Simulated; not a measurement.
Calculated with an electronic-structure code: LaRh3, relaxation

The command:

```bash
dft run input.yaml --threads 2 --pin off --max-ram 2560MiB --backend cpu --events-out ev --progress --plain --runs-dir out
```

input.yaml:

```yaml
crystal:
  lattice:
    - [2.704878, 4.684986, 0.0]
    - [-2.704878, 4.684986, 0.0]
    - [-2.704878, 1.561658, 8.958704]
  atoms:
    - { symbol: Rh, position: [0.5831, 0.8338, 0.2487] }
    - { symbol: Rh, position: [0.5831, 0.3344, 0.2487] }
    - { symbol: Rh, position: [0.0825, 0.3344, 0.2487] }
    - { symbol: Rh, position: [0.4169, 0.1662, 0.7513] }
    - { symbol: Rh, position: [0.9175, 0.6656, 0.7513] }
    - { symbol: Rh, position: [0.4169, 0.6656, 0.7513] }
    - { symbol: La, position: [0.1414, 0.7172, 0.4242] }
    - { symbol: La, position: [0.8586, 0.2828, 0.5758] }
    - { symbol: Rh, position: [0.5, 0.0, 0.5] }
    - { symbol: Rh, position: [0.3336, 0.3328, 0.0008] }
    - { symbol: Rh, position: [0.6664, 0.6672, 0.9992] }
    - { symbol: La, position: [0.0, 0.0, 0.0] }
  symmetry: { tolerance: 0.0003 }
kpoints:
  mp_grid: { grid: [5, 5, 5], shift: [0, 0, 0] }
magnetization:
  spin_polarized: false
scf:
  occupations: { method: fermi_dirac }
  lower_state_search: "off"
hamiltonian:
  pseudopotentials: { kind: paw }
  xc: pbe
basis:
  ecutwfc: 420
  fft_grid_basis: typed
relax:
  max_steps: 40
  cell: { p_target: 0.0 }
output:
  forces: true
  stress: true
  eigenvalues: true
  bader: false
  populations: true
  elf: true
  write_potential: true
  volumetric_format: npy
  dos:
    e_range: [-12, 8]
    de: 0.05
    projected: { site_lists: { La: [La], Rh: [Rh] } }
  write_density: true
checkpoint:
  read: saved_state
```

Origin of the cell: a database entry, scaled a little.

The smearing width isn't typed, so it takes its default of 0.1 eV.

The saved state is a converged single point of the same cell.

Steps («new basis» is an SCF on plane waves selected anew at the same cell):

```tsv
step	ΔF (meV/atom)	max force component (eV/Å)	P (GPa)	volume (Å³)	SCF iterations	step was
1	0.0	0.428	-4.17	227.06	7	accepted
2	1.6	0.489	6.66	212.97	8	rejected
3	-14.9	0.068	-0.31	221.41	11	accepted
4	-15.1	0.008	-0.05	221.22	6	accepted
5	-15.2	0.002	0.00	221.13	6	accepted
6	-15.0	0.002	0.01	221.13	9	new basis
```

Step 1, with forces in eV/Å:

```xyz
12
Lattice="2.705 4.685 0.000 -2.705 4.685 0.000 -2.705 1.562 8.959" Properties=species:S:1:pos:R:3:forces:R:3 pbc="T T T" step=1
Rh   -1.351    7.027    2.228   -0.037    0.022   -0.365
Rh    0.000    4.687    2.228    0.000   -0.043   -0.365
Rh   -1.354    2.342    2.228    0.037    0.022   -0.365
Rh   -1.354    3.905    6.731    0.037   -0.022    0.365
Rh   -1.351    8.590    6.731   -0.037   -0.022    0.365
Rh   -2.705    6.245    6.731    0.000    0.043    0.365
La   -2.705    4.685    3.800    0.000    0.000   -0.428
La    0.000    6.247    5.158    0.000    0.000    0.428
Rh    0.000    3.123    4.479    0.000    0.000    0.000
Rh    0.000    3.123    0.007    0.000    0.000   -0.237
Rh   -2.705    7.808    8.952    0.000    0.000    0.237
La    0.000    0.000    0.000    0.000    0.000    0.000
```

Step 3, with forces in eV/Å:

```xyz
12
Lattice="2.677 4.637 0.000 -2.677 4.637 0.000 -2.677 1.546 8.917" Properties=species:S:1:pos:R:3:forces:R:3 pbc="T T T" step=3
Rh   -1.341    6.957    2.177   -0.016    0.009   -0.068
Rh    0.000    4.634    2.177    0.000   -0.018   -0.068
Rh   -1.336    2.320    2.177    0.016    0.009   -0.068
Rh   -1.336    3.863    6.740    0.016   -0.009    0.068
Rh   -1.341    8.500    6.740   -0.016   -0.009    0.068
Rh   -2.677    6.186    6.740    0.000    0.018    0.068
La   -2.677    4.637    3.715    0.000    0.000   -0.043
La    0.000    6.183    5.202    0.000    0.000    0.043
Rh    0.000    3.091    4.459    0.000    0.000    0.000
Rh    0.000    3.091   -0.012    0.000    0.000   -0.062
Rh   -2.677    7.729    8.929    0.000    0.000    0.062
La    0.000    0.000    0.000    0.000    0.000    0.000
```

Step 6, with forces in eV/Å:

```xyz
12
Lattice="2.674 4.632 0.000 -2.674 4.632 0.000 -2.674 1.544 8.927" Properties=species:S:1:pos:R:3:forces:R:3 pbc="T T T" step=6
Rh   -1.341    6.950    2.170    0.000    0.000    0.001
Rh    0.000    4.627    2.170    0.000    0.000    0.001
Rh   -1.333    2.318    2.170    0.000    0.000    0.001
Rh   -1.333    3.857    6.757    0.000    0.000   -0.001
Rh   -1.341    8.489    6.757    0.000    0.000   -0.001
Rh   -2.674    6.180    6.757    0.000    0.000   -0.001
La   -2.674    4.632    3.710    0.000    0.000   -0.002
La    0.000    6.176    5.217    0.000    0.000    0.002
Rh    0.000    3.088    4.464    0.000    0.000    0.000
Rh    0.000    3.088   -0.018    0.000    0.000   -0.002
Rh   -2.674    7.719    8.945    0.000    0.000    0.002
La    0.000    0.000    0.000    0.000    0.000    0.000
```

```
Free energy lowered by  : 15.0 meV/atom
Volume change           : -2.61 %
Final pressure          : 0.01 GPa
Relaxation steps listed : 6
```

Caveats: no moments, though an odd count or open d shells may carry them; no spin-orbit coupling, though heavy elements are present; the relaxation held the start's symmetry, so the end may be a saddle point.

The run took 2.1 min on 2 threads of Arm Neoverse V1, with other jobs on the host, peak memory 0.82 GiB, from a saved density.
